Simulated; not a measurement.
LaNbO4 (started from an entry of an open crystallographic database) was relaxed with 4 functionals in a PAW code, cell and atoms free, the symmetry of the start kept (meshes: PBE 6×6×6, r2SCAN 6×6×6, PBEsol 6×6×6, LDA 6×6×6). Calculated for a static, non-magnetic cell.

The LDA result:
```
La Nb O
1.0
    -2.66358    2.66358    5.65816
     2.66358   -2.66358    5.65816
     2.66358    2.66358   -5.65816
La Nb O
2 2 8
Direct
  0.50000 0.50000 0.00000
  0.25000 0.75000 0.50000
  0.00000 0.00000 0.00000
  0.75000 0.25000 0.50000
  0.25763 0.32919 0.40940
  0.07919 0.16979 0.57156
  0.91979 0.84823 0.59060
  0.59823 0.50763 0.42844
  0.49237 0.92081 0.09060
  0.67081 0.08021 0.92844
  0.83021 0.40177 0.90940
  0.15177 0.74237 0.07156
```

The symmetry is I4_1/a (No. 88, tetragonal); conventional cell a = 5.327 Å, c = 11.316 Å, 13.38 Å³ an atom. La has 8 O at 2.46 Å; Nb has 4 O at 1.86 Å; O has 1 Nb at 1.86 Å and 2 La at 2.46 Å.

(1) Order the functionals by the relaxed volume, smallest first.
A. r2SCAN
B. LDA
C. PBE
D. PBEsol

(2) What lattice does PBE give?

(3) How does the cell change with PBEsol?

(4) Held at the r2SCAN cell, what mean stress does LDA find, and does its sign point to its own minimum?

Answers

(1) B (13.38 Å³/atom), D (13.82 Å³/atom), A (14.16 Å³/atom), C (14.43 Å³/atom).

(2) a = 5.432 Å, c = 11.741 Å; the volume differs by +7.9 % from LDA's. La is surrounded by 8 O at 2.52–2.53 Å; Nb is surrounded by 4 O at 1.88 Å; O is surrounded by 1 Nb at 1.88 Å and 2 La at 2.52–2.53 Å.

(3) a = 5.370 Å, c = 11.500 Å; the volume differs by +3.3 % from LDA's. Around La lie 8 O at 2.48–2.49 Å; around Nb lie 4 O at 1.87 Å; around O lie 1 Nb at 1.87 Å and 2 La at 2.48–2.49 Å.

(4) Yes. LDA -6.58 GPa, and its relaxed volume is -5.5 % from r2SCAN's. Compression counts positive, so a positive stress asks for a larger cell.

Wall-clock times with 12 atoms in the input: LDA single point, 8.3 s; PBE band structure, 12 s; PBE relaxation, 44 s; PBEsol relaxation, 46 s; LDA relaxation, 50 s; r2SCAN relaxation, 1.7 min. They ran on 4 threads of Intel Xeon Platinum 8488C (Sapphire Rapids). Launch command: `dft run input.yaml --threads 4 --pin off --max-ram 7372MiB --backend cpu --events-out ev --progress --plain --runs-dir out`. The times give a sense of scale, and aren't a controlled comparison. The hosts were shared, so the times are rough. The program was a development build.
